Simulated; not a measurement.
A plane-wave DFT run (scalar-relativistic PAW potentials unless the input names others): input and command.

```yaml
crystal:
  lattice:
    - [-2.8362844918, 0.0, 0.0]
    - [-1.4181422459, -2.4562944223, 0.0]
    - [-1.1345137967, 0.0, 18.6442989101]
  atoms:
    - { symbol: Al, position: [-0.075, 0.0, 0.1875] }
    - { symbol: Al, position: [-0.275, 0.0, 0.6875] }
    - { symbol: Al, position: [0.0083333333, 0.3333333333, 0.8125] }
    - { symbol: Al, position: [0.2083333333, 0.3333333333, 0.3125] }
    - { symbol: Al, position: [-0.375, 0.0, 0.9375] }
    - { symbol: Al, position: [-0.175, 0.0, 0.4375] }
    - { symbol: Al, position: [0.6416666667, 0.6666666667, 0.0625] }
    - { symbol: Al, position: [0.4416666667, 0.6666666667, 0.5625] }
basis:
  ecutwfc: 420
kpoints:
  mp_grid: { grid: [19, 19, 3] }
hamiltonian:
  xc: pbesol
  hubbard: { sites: [{ species: Al, l: f, u_eff: 4.0 }] }
scf:
  occupations: { method: gaussian, width: 0.15 }
  max_iter: 60
output:
  forces: true
  eigenvalues: true
  stress: true
```

```bash
dft run input.yaml --threads 2 --pin off --max-ram 5120MiB --backend cpu --events-out ev --progress --plain --runs-dir out
```

Problem. What is wrong with this input?

Solution. The program refuses it, because of a U on a shell that isn't there (hamiltonian.hubbard: not typed → {"sites": [{"species": "Al", "l": "f", "u_eff": 4.0}]}). Without that key it is accepted.

Abridged log:
```
Error: inconsistent input (hamiltonian.hubbard.sites[].l, hamiltonian.hubbard.sites[].shell): the file of Al doesn't list 4f, and it can't be added: PBE doesn't bind the shell 4f of the free atom, whose level lies at +1.02 eV. Type an atom or ion with it (hamiltonian.pseudopotentials.projection_atoms), take another file or name another shell
```